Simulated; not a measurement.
GaN:

```xyz
4
Lattice="3.1800 0.0000 0.0000 -1.5900 2.7540 0.0000 0.0000 0.0000 5.1660" Properties=species:S:1:pos:R:3 pbc="T T T"
Ga    1.5900    0.9180    2.5830
Ga    0.0000    1.8360    0.0000
N     1.5900    0.9180    4.5203
N     0.0000    1.8360    1.9373
```

Base run:

* Program: an electronic-structure code
* Functional: r2SCAN
* Potentials or basis: all-electron LAPW, scalar-relativistic
* Cutoff: 395 eV (chosen from the basis error)
* Basis error allowed: 0.002 eV/atom
* k mesh: 10 × 10 × 5
* Occupations: fermi-dirac, width 0.05 eV
* Spin: no spin polarisation

Its results: band gap on the k mesh 2.40 eV, direct; pressure 1.2 GPa; largest force 0.142 eV/Å.

Task: The run is repeated on the same cell with these changes: functional from r2SCAN to LDA. What comes out?

Result: Band gap on the k mesh 1.98 eV, direct; pressure -4.3 GPa; largest force 0.126 eV/Å.

r2SCAN gives the wider gap, since meta-GGAs in the generalised Kohn-Sham scheme recover part of the derivative discontinuity.

Wall-clock times with 4 atoms in the input: LDA band structure, 35 s; r2SCAN band structure, 39 s. They ran on 2 threads of Arm Neoverse V1. This isn't a like-for-like benchmark. The hosts were shared, so the times are rough. The program was a development build.
